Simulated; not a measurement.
**AlCl₃: reading a single point**

```
CELL_PARAMETERS angstrom
2.96909 5.13793 0.00000
2.96909 -5.13793 0.00000
1.93320 0.00000 -5.86263
ATOMIC_POSITIONS crystal
Cl 0.42689 0.06951 0.22480
Cl 0.93049 0.57311 0.77520
Cl 0.57311 0.93049 0.77520
Cl 0.06951 0.42689 0.22480
Cl 0.21470 0.21470 0.77370
Cl 0.78530 0.78530 0.22630
Al 0.16620 0.83380 0.00000
Al 0.83380 0.16620 0.00000
```

The numbers come from plane-wave PAW DFT: r2SCAN, no spin polarisation, 500 eV, 5×5×5 Γ-centred k points, fermi-dirac occupations (width 0.1 eV). Nothing was relaxed.

(1) Is it stable against the elements?

(2) Which element gives electrons and which takes them?

(3) Is there a gap, and of what kind?

(4) Is the cell too large or too small?

(5) Where is the largest force?

Origin: a database entry at a rescaled volume.

Results:

(1) -1.78 eV an atom against the elements' usual phases (free molecules for gases, crystals otherwise, with no correction for O₂ or N₂), so it is bound against them; other compounds may still compete. Relaxing would lower it.

(2) Bader charges in e: Al +2.48, Cl -0.83. In the mean Al gives up most and Cl takes most.

(3) The gap is 5.86 eV, indirect (the least direct gap found is 5.93 eV). A semilocal functional usually gives too small a gap.

(4) The pressure is 0.6 GPa (compression positive), so with the atoms held at these fractions the cell would first expand.

(5) The largest is on Al7 (and as large on other atoms): 0.05 eV/Å, components (0.00, 0.05, 0.00). It makes 137° with the line to a nearest neighbour, Cl5 at 2.32 Å, pointing away from it.

Time and hardware: the run behind this (8 atoms in its input) took 82 s (wall time) on one thread (processor not recorded). The command was `dft run input.yaml --threads 1 --pin off --max-ram 2560MiB --backend cpu --events-out ev --progress --plain --runs-dir out`. The program was a development build.
